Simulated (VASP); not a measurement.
# GeSe (Fm-3m) in VASP: a series of runs

Runs on GeSe. Level: PBE. Tasks: single point.

Program: VASP 6.6.1. These are calculated values, not measurements. Logs are shortened: lines on timing, memory, paths and dates and some standing lists are left out, and cuts for length are marked.

**1. The crystal as given**

It takes space group Fm-3m (No. 225, cubic). The conventional cell has a = 5.617 Å, b = 5.617 Å, c = 5.617 Å, α = 90.00°, β = 90.00°, γ = 90.00°. Around Se (site symmetry m-3m) lie 6 Ge at 2.81 Å. Ge (site symmetry m-3m) has 6 Se at 2.81 Å as nearest neighbours.

Measurements of this composition are mostly on another form, of space group No. 62.

**2. Single point, PBE, spin-orbit coupling, no magnetisation**

Contents of INCAR:

```
SYSTEM = GeSe
ALGO     = Normal         ! electronic algorithm
EDIFF    = 1E-7           ! SCF threshold, eV
ENCUT    = 350            ! plane-wave cutoff, eV
GGA      = PE             ! functional
GGA_COMPAT= .FALSE.      
ISIF     = 2              ! what is computed and relaxed
ISMEAR   = 0              ! smearing method
LASPH    = .TRUE.         ! aspherical terms in the spheres
LCHARG   = .FALSE.        ! write CHGCAR
LNONCOLLINEAR= .TRUE.         ! non-collinear magnetism
LORBIT   = 11             ! projections on sites
LREAL    = .FALSE.        ! projectors in reciprocal space
LSORBIT  = .TRUE.         ! spin-orbit coupling
LWAVE    = .FALSE.        ! write WAVECAR
MAGMOM   = 0 0 0 0 0 0    ! initial moments
NBANDS   = 36             ! bands
NELM     = 100            ! most SCF steps
PREC     = Normal         ! precision mode
SIGMA    = 0.02           ! smearing width, eV
```

Contents of KPOINTS:

```
k-points
0
G
  7 7 7
  0 0 0
```

Contents of POSCAR:

```
GeSe
1.0
    0.0000000000      2.8084536552      2.8084536552
    2.8084536552      0.0000000000      2.8084536552
    2.8084536552      2.8084536552      0.0000000000
Se Ge
1 1
Direct
    0.5000000000      0.5000000000      0.5000000000
    0.0000000000      0.0000000000      0.0000000000
```

Potentials or basis: VASP PAW PBE potentials, release 64 (Se, Ge_d).

Started as:

```bash
$ cat potpaw_PBE.64/Se/POTCAR potpaw_PBE.64/Ge_d/POTCAR > POTCAR
$ mpirun -np 1 vasp_ncl > vasp.out
```

OUTCAR:

```text
SYSTEM = GeSe
   EDIFF = 1E-7
   ENCUT = 350
   GGA = PE
   ISIF = 2
   ISMEAR = 0
   LASPH = .TRUE.
   LNONCOLLINEAR = .TRUE.
   LORBIT = 11
   LREAL = .FALSE.
   LSORBIT = .TRUE.
   NELM = 100
   PREC = Normal

 Found     20 irreducible k-points:

 Following reciprocal coordinates:
            Coordinates               Weight
  0.000000  0.000000  0.000000      1.000000
  0.142857  0.000000  0.000000      8.000000
  0.285714  0.000000  0.000000      8.000000
  0.428571  0.000000  0.000000      8.000000
  0.142857  0.142857  0.000000      6.000000
  0.285714  0.142857  0.000000     24.000000
   k-points           NKPTS =     20   k-points in BZ     NKDIM =     20   number of bands    NBANDS=     36
   number of dos      NEDOS =    301   number of ions     NIONS =      2
   total plane-waves  NPLWV =   5832
   dimension x,y,z NGX =    18 NGY =   18 NGZ =   18
   dimension x,y,z NGXF=    36 NGYF=   36 NGZF=   36
   ions per type =               1   1
   NGX,Y,Z   is equivalent  to a cutoff of   7.53,  7.53,  7.53 a.u.
   NGXF,Y,Z  is equivalent  to a cutoff of  15.07, 15.07, 15.07 a.u.
 SYSTEM =  GeSe
   PREC   = normal    normal or accurate (medium, high low for compatibility)
   ISTART =      0    job   : 0-new  1-cont  2-samecut
   ICHARG =      2    charge: 1-file 2-atom 10-const
   ISPIN  =      1    spin polarized calculation?
   LNONCOLLINEAR =      T non collinear calculations
   LSORBIT =      T    spin-orbit coupling
   LASPH  =      T    aspherical Exc in radial PAW
   ENCUT  =  350.0 eV  25.72 Ry    5.07 a.u.   6.06  6.06  6.06*2*pi/ulx,y,z
   NELM   =    100;   NELMIN=  2; NELMDL= -5     # of ELM steps
   EDIFF  = 0.1E-06   stopping-criterion for ELM
   LREAL  =      F    real-space projection
   EDIFFG = 0.1E-05   stopping-criterion for IOM
   NSW    =      0    number of steps for IOM
   IBRION =     -1    ionic relax: 0-MD 1-quasi-New 2-CG
   NFREE  =      0    steps in history (QN), initial steepest desc. (CG)
   ISIF   =      2    stress and relaxation
   ISYM   =      2    0-nonsym 1-usesym 2-fastsym
   POTIM  = 0.5000    time-step for ionic-motion
   TEBEG  =    0.0;   TEEND  =   0.0 temperature during run
   PSTRESS=    0.0 pullay stress
   NELECT =      20.0000    total number of electrons
   NUPDOWN=      -1.0000    fix difference up-down
   EMIN   =  10.00;   EMAX   =-10.00  energy-range for DOS
   EFERMI =   0.00;   METHOD = LEGACY
   ISMEAR =     0;   SIGMA  =   0.02  broadening in eV -4-tet -1-fermi 0-gaus
   EFERMI_NEDOS =   21; number of points for ismear=-14 and -15
   IALGO  =     38    algorithm
   IMIX   =      4    mixing-type and parameters
     AMIX     =   0.40;   BMIX     =  1.00
     AMIX_MAG =   1.60;   BMIX_MAG =  1.00
  volume/ion in A,a.u.               =      22.15       149.49
  Fermi-wavevector in a.u.,A,eV,Ry     =   1.255859  2.373230 21.458864  1.577182
  Thomas-Fermi vector in A             =   2.389595
   LORBIT       =     11    0 simple, 1 ext, 2 COOP (PROOUT), +10 PAW based schemes
   GGA     = PE    functional components
   LHFCALC =     F    Hartree Fock is set to
   AEXX    =    0.0000 exact exchange contribution
   IVDW    =     0    specifies the selected vdW correction
   LEPSILON=     F    determine dielectric tensor
[... 260 lines left out ...]
     2.808453655  2.808453655  0.000000000     0.178033915  0.178033915 -0.178033915

 POSITION                                       TOTAL-FORCE (eV/Angst)
 -----------------------------------------------------------------------------------
      2.80845      2.80845      2.80845         0.000000      0.000000      0.000000
      0.00000      0.00000      0.00000        -0.000000     -0.000000     -0.000000
 -----------------------------------------------------------------------------------
    total drift:                                0.000000      0.000000      0.000000

  FREE ENERGIE OF THE ION-ELECTRON SYSTEM (eV)
  ---------------------------------------------------
  free  energy   TOTEN  =        -8.4748783440 eV

  energy  without entropy=       -8.4748783440  energy(sigma->0) =       -8.47487834

 Spin-Orbit-Coupling matrix elements

 Ion:    1  E_soc:     -0.0396966
 l=   1
     0.0000000    -0.0066193    -0.0066193
    -0.0066193     0.0000000    -0.0066193
    -0.0066193    -0.0066193     0.0000000
 l=   2
     0.0000000    -0.0000010     0.0000000    -0.0000010     0.0000042
    -0.0000010     0.0000000     0.0000032    -0.0000010     0.0000011
     0.0000000     0.0000032     0.0000000     0.0000032     0.0000000
    -0.0000010    -0.0000010     0.0000032     0.0000000     0.0000011
     0.0000042     0.0000011     0.0000000     0.0000011     0.0000000
 l=   3
     0.0000000     0.0000000     0.0000000     0.0000000     0.0000000     0.0000000     0.0000000
     0.0000000     0.0000000     0.0000000     0.0000000     0.0000000     0.0000000     0.0000000
     0.0000000     0.0000000     0.0000000     0.0000000     0.0000000     0.0000000     0.0000000
     0.0000000     0.0000000     0.0000000     0.0000000     0.0000000     0.0000000     0.0000000
     0.0000000     0.0000000     0.0000000     0.0000000     0.0000000     0.0000000     0.0000000
     0.0000000     0.0000000     0.0000000     0.0000000     0.0000000     0.0000000     0.0000000
     0.0000000     0.0000000     0.0000000     0.0000000     0.0000000     0.0000000     0.0000000

 Ion:    2  E_soc:     -0.0149442
 l=   1
     0.0000000    -0.0015634    -0.0015634
    -0.0015634     0.0000000    -0.0015634
    -0.0015634    -0.0015634     0.0000000
 l=   2
     0.0000000    -0.0001841     0.0000000    -0.0001841    -0.0007432
    -0.0001841     0.0000000    -0.0005574    -0.0001841    -0.0001858
     0.0000000    -0.0005574     0.0000000    -0.0005574     0.0000000
    -0.0001841    -0.0001841    -0.0005574     0.0000000    -0.0001858
    -0.0007432    -0.0001858     0.0000000    -0.0001858     0.0000000
 l=   3
     0.0000000     0.0000000     0.0000000     0.0000000     0.0000000     0.0000000     0.0000000
     0.0000000     0.0000000     0.0000000     0.0000000     0.0000000     0.0000000     0.0000000
     0.0000000     0.0000000     0.0000000     0.0000000     0.0000000     0.0000000     0.0000000
     0.0000000     0.0000000     0.0000000     0.0000000     0.0000000     0.0000000     0.0000000
     0.0000000     0.0000000     0.0000000     0.0000000     0.0000000     0.0000000     0.0000000
     0.0000000     0.0000000     0.0000000     0.0000000     0.0000000     0.0000000     0.0000000
     0.0000000     0.0000000     0.0000000     0.0000000     0.0000000     0.0000000     0.0000000

 total charge

# of ion       s       p       d       tot
------------------------------------------
    1        1.479   2.284   0.036   3.799
    2        1.350   0.712  10.022  12.085
--------------------------------------------------
tot          2.829   2.997  10.058  15.884

 magnetization (x)

# of ion       s       p       d       tot
------------------------------------------
    1        0.000   0.000   0.000   0.000
    2       -0.000   0.000   0.000  -0.000
--------------------------------------------------
tot         -0.000   0.000   0.000  -0.000

 magnetization (y)

# of ion       s       p       d       tot
------------------------------------------
    1        0.000   0.000  -0.000  -0.000
    2        0.000   0.000   0.000   0.000
--------------------------------------------------
tot          0.000   0.000  -0.000   0.000

 magnetization (z)

# of ion       s       p       d       tot
------------------------------------------
    1        0.000   0.000   0.000   0.000
    2        0.000   0.000   0.000   0.000
--------------------------------------------------
tot          0.000   0.000   0.000   0.000
```

Wall time 15 s (1 thread of AMD EPYC 9R45 (Zen 5), shared host); peak memory 0.13 GiB.

These settings aren't checked as converged: the numbers below hold their error.

What came out:

| Quantity | Value |
| --- | --- |
| Free energy | -8.4749 eV |
| Valence electrons inside the program's atomic spheres | Se 3.80; Ge 12.09 |

Caveat: the cutoff is under 1.25 times the usual one of these potentials, so pressure, stress and relaxed cells hold a basis-set (Pulay) error.

**3. Single point, PBE, spin-orbit coupling, no magnetisation**

INCAR, as its differences from that of step 2:

```diff
@@ -8,3 +8,3 @@
 ISMEAR   = 0              ! smearing method
-LASPH    = .TRUE.         ! aspherical terms in the spheres
+LASPH    = .FALSE.        ! aspherical terms in the spheres
 LCHARG   = .FALSE.        ! write CHGCAR
@@ -18,3 +18,3 @@
 NELM     = 100            ! most SCF steps
-PREC     = Normal         ! precision mode
+PREC     = Accurate       ! precision mode
 SIGMA    = 0.02           ! smearing width, eV
```

KPOINTS is that of step 2.

POSCAR is that of step 2.

Potentials or basis: VASP PAW PBE potentials, release 64 (Se, Ge_d).

Started as:

```bash
$ cat potpaw_PBE.64/Se/POTCAR potpaw_PBE.64/Ge_d/POTCAR > POTCAR
$ mpirun -np 1 vasp_ncl > vasp.out
```

Wall time 23 s (1 thread of AMD EPYC 9R45 (Zen 5), shared host); peak memory 0.17 GiB.

These settings aren't checked as converged: the numbers below hold their error.

What came out:

* Free energy: -8.4747 eV
* Valence electrons inside the program's atomic spheres: Se 3.80; Ge 12.09

Caveat: the cutoff is under 1.25 times the usual one of these potentials, so pressure, stress and relaxed cells hold a basis-set (Pulay) error.

**4. Single point, PBE, spin-orbit coupling, no magnetisation**

INCAR, as its differences from that of step 3:

```diff
@@ -3,3 +3,3 @@
 EDIFF    = 1E-7           ! SCF threshold, eV
-ENCUT    = 350            ! plane-wave cutoff, eV
+ENCUT    = 500            ! plane-wave cutoff, eV
 GGA      = PE             ! functional
@@ -8,3 +8,3 @@
 ISMEAR   = 0              ! smearing method
-LASPH    = .FALSE.        ! aspherical terms in the spheres
+LASPH    = .TRUE.         ! aspherical terms in the spheres
 LCHARG   = .FALSE.        ! write CHGCAR
```

Contents of KPOINTS:

```
k-points
0
G
  6 6 6
  0 0 0
```

POSCAR is that of step 3.

Potentials or basis: VASP PAW PBE potentials, release 64 (Se, Ge_d).

Started as:

```bash
$ cat potpaw_PBE.64/Se/POTCAR potpaw_PBE.64/Ge_d/POTCAR > POTCAR
$ mpirun -np 1 vasp_ncl > vasp.out
```

OUTCAR:

```text
SYSTEM = GeSe
   EDIFF = 1E-7
   ENCUT = 500
   GGA = PE
   ISIF = 2
   ISMEAR = 0
   LASPH = .TRUE.
   LNONCOLLINEAR = .TRUE.
   LORBIT = 11
   LREAL = .FALSE.
   LSORBIT = .TRUE.
   NELM = 100
   PREC = Accurate

 Found     16 irreducible k-points:

 Following reciprocal coordinates:
            Coordinates               Weight
  0.000000  0.000000  0.000000      1.000000
  0.166667  0.000000  0.000000      8.000000
  0.333333  0.000000  0.000000      8.000000
  0.500000  0.000000  0.000000      4.000000
  0.166667  0.166667  0.000000      6.000000
  0.333333  0.166667  0.000000     24.000000
   k-points           NKPTS =     16   k-points in BZ     NKDIM =     16   number of bands    NBANDS=     36
   number of dos      NEDOS =    301   number of ions     NIONS =      2
   total plane-waves  NPLWV =  27000
[... 356 lines left out ...]
     0.0000000     0.0000000     0.0000000     0.0000000     0.0000000     0.0000000     0.0000000
     0.0000000     0.0000000     0.0000000     0.0000000     0.0000000     0.0000000     0.0000000
     0.0000000     0.0000000     0.0000000     0.0000000     0.0000000     0.0000000     0.0000000
     0.0000000     0.0000000     0.0000000     0.0000000     0.0000000     0.0000000     0.0000000
     0.0000000     0.0000000     0.0000000     0.0000000     0.0000000     0.0000000     0.0000000
     0.0000000     0.0000000     0.0000000     0.0000000     0.0000000     0.0000000     0.0000000

 total charge

# of ion       s       p       d       tot
------------------------------------------
    1        1.483   2.279   0.036   3.798
    2        1.343   0.717  10.024  12.084
--------------------------------------------------
tot          2.826   2.996  10.060  15.882

 magnetization (x)

# of ion       s       p       d       tot
------------------------------------------
    1        0.000   0.000   0.000   0.000
    2        0.000   0.000   0.000   0.000
--------------------------------------------------
tot          0.000   0.000   0.000   0.000

 magnetization (y)

# of ion       s       p       d       tot
------------------------------------------
    1        0.000   0.000   0.000   0.000
    2        0.000  -0.000   0.000  -0.000
--------------------------------------------------
tot          0.000   0.000   0.000   0.000

 magnetization (z)

# of ion       s       p       d       tot
------------------------------------------
    1        0.000   0.000  -0.000   0.000
    2        0.000   0.000   0.000   0.000
--------------------------------------------------
tot          0.000   0.000  -0.000   0.000
```

stdout:

```text
POSCAR found type information on POSCAR SeGe
 POSCAR found :  2 types and       2 ions
 scaLAPACK will be used
 LDA part: xc-table for (Slater+PW92), standard interpolation
 POSCAR, INCAR and KPOINTS ok, starting setup
 FFT: planning ... GRIDC
 FFT: planning ... GRID_SOFT
 FFT: planning ... GRID
 WAVECAR not read
 entering main loop
```

Run time: 39 s. Hardware: 1 thread of AMD EPYC 9R45 (Zen 5), shared host; peak memory 0.25 GiB.

The run converged, but some of its settings lie outside the range that counts as converged, so its numbers aren't taken as properties of the crystal.

What came out:

| Property | Result |
| --- | --- |
| Free energy | -8.4744 eV |
| Pressure | 1.3 GPa |
| Valence electrons inside the program's atomic spheres | Se 3.80; Ge 12.08 |

(Continued in part 2 of 2.)
